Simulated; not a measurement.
## Troubleshooting: MnS

We look at MnS: an experimental structure (space group F-43m), with 2 atoms per cell. Source: COD entry 9008854; it may be a high-temperature, high-pressure or metastable form.

The calculation used DFT, PBE, PAW, plane waves, scalar-relativistic.

```yaml
crystal:
  lattice:
    - [0.0, 2.8, 2.8]
    - [2.8, 0.0, 2.8]
    - [2.8, 2.8, 0.0]
  atoms:
    - { symbol: Mn, position: [0.0, 0.0, 0.0], spin: 4.5 }
    - { symbol: S, position: [0.75, 0.75, 0.75] }
magnetization:
  spin_polarized: true
hamiltonian:
  xc: pbe
  pseudopotentials: { kind: paw }
basis:
  ecutwfc: 420
kpoints:
  mp_grid: { grid: [7, 7, 7] }
scf:
  occupations: { method: fermi_dirac, width: 0.05 }
  lower_state_search: "off"
  algorithm: density_mixing
  max_iter: 100
  mixing: { algorithm: anderson, ndim: 1, beta: 1.0, preconditioner: kerker }
output:
  forces: true
  stress: true
```

The starting density is a sum of atomic densities.

With one magnetic atom in the cell its copies can only be parallel; orders in a larger cell may lie lower. Only one magnetic start was run, with no search, so the state need not be the lowest.

The run was started with:
```sh
dft run input.yaml --threads 2 --pin off --max-ram 5120MiB --backend cpu --events-out ev --progress --plain --runs-dir out
```

Time: 39 s on 2 threads of Arm Neoverse V1, with other jobs on the host, peak memory 0.27 GiB.

```
SCF iter   1: F=—  HF=-4802.824723 eV  |F-HF|=—  |Δ(HF+E_count)|=         —  Δρ=6.87e-2 (↑5.18e-2 ↓6.87e-2)  dr2=6.40e0  dr2_m=5.44e-2  M=4.251 μB ∫|m|=4.251 μB  β_m=1.00  ethr=3.10e-3  ⟨swp⟩=4.5  Hψ=3235  notcnv=0
SCF iter   2: F=—  HF=-4804.727999 eV  |F-HF|=—  |Δ(HF+E_count)|=    1.90e0  Δρ=1.36e-1 (↑1.36e-1 ↓5.92e-2)  dr2=1.25e1  dr2_m=6.51e-1  M=4.392 μB ∫|m|=4.392 μB  β_m=1.00  ethr=3.10e-3  ⟨swp⟩=4.1  Hψ=2080  notcnv=0  defer=32
SCF iter   3: F=—  HF=-4813.992483 eV  |F-HF|=—  |Δ(HF+E_count)|=    9.26e0  Δρ=4.56e-1 (↑1.73e-1 ↓4.56e-1)  dr2=1.56e2  dr2_m=1.00e1  M=0.695 μB ∫|m|=1.208 μB  β_m=1.00  ethr=3.10e-3  ⟨swp⟩=4.4  Hψ=2701  notcnv=0  defer=57
SCF iter   4: F=—  HF=-4948.044290 eV  |F-HF|=—  |Δ(HF+E_count)|=    1.34e2  Δρ=7.33e-1 (↑7.33e-1 ↓3.43e-1)  dr2=4.41e2  dr2_m=1.66e1  M=0.438 μB ∫|m|=0.452 μB  β_m=1.00  ethr=3.10e-3  ⟨swp⟩=8.9  Hψ=3301  notcnv=0  defer=73
SCF iter   5: F=—  HF=-5011.929954 eV  |F-HF|=—  |Δ(HF+E_count)|=    6.39e1  Δρ=9.20e-1 (↑5.43e-1 ↓9.20e-1)  dr2=6.83e2  dr2_m=1.59e1  M=0.417 μB ∫|m|=0.417 μB  β_m=1.00  ethr=3.10e-3  ⟨swp⟩=6.5  Hψ=3854  notcnv=0  defer=43
SCF iter   6: F=—  HF=-5273.119900 eV  |F-HF|=—  |Δ(HF+E_count)|=    2.61e2  Δρ=1.04e0 (↑1.04e0 ↓7.27e-1)  dr2=9.87e2  dr2_m=1.07e1  M=0.414 μB ∫|m|=0.470 μB  β_m=1.00  ethr=3.10e-3  ⟨swp⟩=10.3  Hψ=4681  notcnv=0  defer=91
SCF iter   7: F=—  HF=-5189.153224 eV  |F-HF|=—  |Δ(HF+E_count)|=    8.40e1  Δρ=1.06e0 (↑7.50e-1 ↓1.06e0)  dr2=9.91e2  dr2_m=1.06e1  M=0.205 μB ∫|m|=0.205 μB  β_m=1.00  ethr=3.10e-3  ⟨swp⟩=8.2  Hψ=5530  notcnv=0  defer=53
[... 86 iterations left out ...]
SCF iter  94: F=—  HF=-5471.475334 eV  |F-HF|=—  |Δ(HF+E_count)|=    3.29e1  Δρ=1.04e0 (↑1.04e0 ↓1.04e0)  dr2=1.44e3  dr2_m=7.65e-8  M=0.000 μB ∫|m|=0.001 μB  β_m=1.24  ethr=3.10e-3  ⟨swp⟩=8.1  Hψ=4070  notcnv=0  defer=58
SCF iter  95: F=—  HF=-5504.387885 eV  |F-HF|=—  |Δ(HF+E_count)|=    3.29e1  Δρ=1.04e0 (↑1.04e0 ↓1.04e0)  dr2=1.44e3  dr2_m=1.51e-7  M=0.000 μB ∫|m|=0.000 μB  β_m=4.00  ethr=3.10e-3  ⟨swp⟩=7.8  Hψ=3597  notcnv=0  defer=67
SCF iter  96: F=—  HF=-5471.474071 eV  |F-HF|=—  |Δ(HF+E_count)|=    3.29e1  Δρ=1.04e0 (↑1.04e0 ↓1.04e0)  dr2=1.44e3  dr2_m=1.28e-6  M=0.000 μB ∫|m|=0.001 μB  β_m=2.34  ethr=3.10e-3  ⟨swp⟩=8.7  Hψ=4122  notcnv=0  defer=56
SCF iter  97: F=—  HF=-5504.417335 eV  |F-HF|=—  |Δ(HF+E_count)|=    3.29e1  Δρ=1.04e0 (↑1.04e0 ↓1.04e0)  dr2=1.44e3  dr2_m=1.73e-6  M=-0.000 μB ∫|m|=0.000 μB  β_m=1.00  ethr=3.10e-3  ⟨swp⟩=7.7  Hψ=3434  notcnv=0  defer=71
SCF iter  98: F=—  HF=-5471.474808 eV  |F-HF|=—  |Δ(HF+E_count)|=    3.29e1  Δρ=1.04e0 (↑1.04e0 ↓1.04e0)  dr2=1.44e3  dr2_m=2.28e-8  M=-0.000 μB ∫|m|=0.000 μB  β_m=4.00  ethr=3.10e-3  ⟨swp⟩=17.6  Hψ=15401  notcnv=0
SCF iter  99: F=—  HF=-5504.573814 eV  |F-HF|=—  |Δ(HF+E_count)|=    3.31e1  Δρ=1.04e0 (↑1.04e0 ↓1.04e0)  dr2=1.44e3  dr2_m=1.98e-7  M=0.000 μB ∫|m|=0.000 μB  β_m=1.00  ethr=3.10e-3  ⟨swp⟩=9.6  Hψ=13695  notcnv=0
SCF iter 100: F=—  HF=-5471.589956 eV  |F-HF|=—  |Δ(HF+E_count)|=    3.30e1  Δρ=1.04e0 (↑1.04e0 ↓1.04e0)  dr2=1.44e3  dr2_m=3.11e-9  M=0.000 μB ∫|m|=0.000 μB  β_m=2.04  ethr=3.10e-3  ⟨swp⟩=16.6  Hψ=16916  notcnv=0
did not converge after 100 iterations: dr2 = 1.44e3 (threshold 1.00e-7), under the density mixer `anderson` [...]
```

Diagnose the failure and say what to change.

The run falls into a cycle of 2 steps and the residual stays around 1e+03 eV: the energy estimate swings by 33 eV, as each step overshoots and the next one undoes it. The setting at fault is “linear mixing, β 1.0, Kerker”: with the default settings (MSR1 mixing, preconditioner Kerker) the same cell converges in 10 iterations, spin-polarised, site moments Mn1 4.14 μB, total 4.89 μB per cell, no gap on the k-mesh. Simple mixing is stable only while β stays under 2 divided by the largest eigenvalue of the (preconditioned) dielectric matrix; here it overshoots. Changes that cure it: β lowered to 0.25 (63 iterations); mixing history raised to 8 (16 iterations); a switch to direct minimisation allowed after 20 iterations, with a limit of 100 (59 iterations). No help: preconditioner removed (cycles, last residual 5e+03 eV).
